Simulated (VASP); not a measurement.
Write the native input for VASP 6.6.1 that does the following.

```
Task                   : single point
Functional             : PBE
Potentials or basis    : VASP PAW PBE potentials, release 64 (Pt, Sb)
Cutoff                 : 520 eV
k mesh                 : 2 × 2 × 3
Occupations            : fermi-dirac, width 0.1 eV
Spin                   : no spin polarisation
Dipole correction      : no
Further INCAR settings : LREAL = Auto; ALGO = Fast; EDIFF = 1e-07; NBANDS = 68
```

The structure of Sb8Pt7 (a cell with a defect) lies in POSCAR:

```
Sb8Pt7
1.0
    4.1126580000      7.1233220000      0.0000000000
   -4.1126580000      7.1233220000      0.0000000000
    0.0000000000      0.0000000000      5.4490230000
Pt Sb
7 8
Direct
    0.0009650381     -0.0013266671      0.4271228072
   -0.0040869960      0.5012025272     -0.0017843566
   -0.0051217250      0.5017164318      0.5036260629
    0.5035084417     -0.0063958586     -0.0017757312
    0.5040159088     -0.0074331346      0.5036337707
    0.5035091893      0.5011953572     -0.0017794016
    0.5040125404      0.5017232666      0.5036312014
    0.1700760842      0.1677724645      0.2433755556
    0.3343082471      0.3319966034      0.7425868821
    0.1700744132      0.6604660285      0.2433733534
    0.3066335061      0.8458373495      0.7536763930
    0.6627548220      0.1677766351      0.2433839975
    0.8481379788      0.3043390537      0.7536886888
    0.6676422777      0.6653308772      0.2603569484
    0.8481404009      0.8458358086      0.7536776776
```

The input as run:

INCAR

```
PREC     = Accurate       # precision mode
ENCUT    = 520            # plane-wave cutoff, eV
EDIFF    = 1E-7           # SCF threshold, eV
ISMEAR   = -1             # smearing method
SIGMA    = 0.1            # smearing width, eV
LREAL    = Auto         
LASPH    = T              # aspherical terms in the spheres
NELM     = 60             # most SCF steps
ALGO     = Fast           # electronic algorithm
ISIF     = 2              # what is computed and relaxed
LWAVE    = F              # write WAVECAR
LCHARG   = T              # write CHGCAR
GGA      = PE             # functional
LELF     = T              # ELF
LVHAR    = T            
NBANDS   = 68             # bands
```

KPOINTS

```
regular mesh
0
Gamma
  2 2 3
```

Potentials or basis: VASP PAW PBE potentials, release 64 (Pt, Sb).

Launch:

```console
$ cat potpaw_PBE.64/Pt/POTCAR potpaw_PBE.64/Sb/POTCAR > POTCAR
$ mpirun -np 1 vasp_std > vasp.out
```

Results of the run:

The pressure is 5.8 GPa, the largest force is 1.019 eV/Å and the band gap on the k mesh is none (metal or under the smearing width).

Caveat: the k mesh is coarse (spacing up to 0.44 Å⁻¹), so the values aren't converged.

It took 4 min on 1 thread of Intel(R) Xeon(R) Platinum 8488C (Sapphire Rapids), on a shared host, peak memory 0.45 GiB.
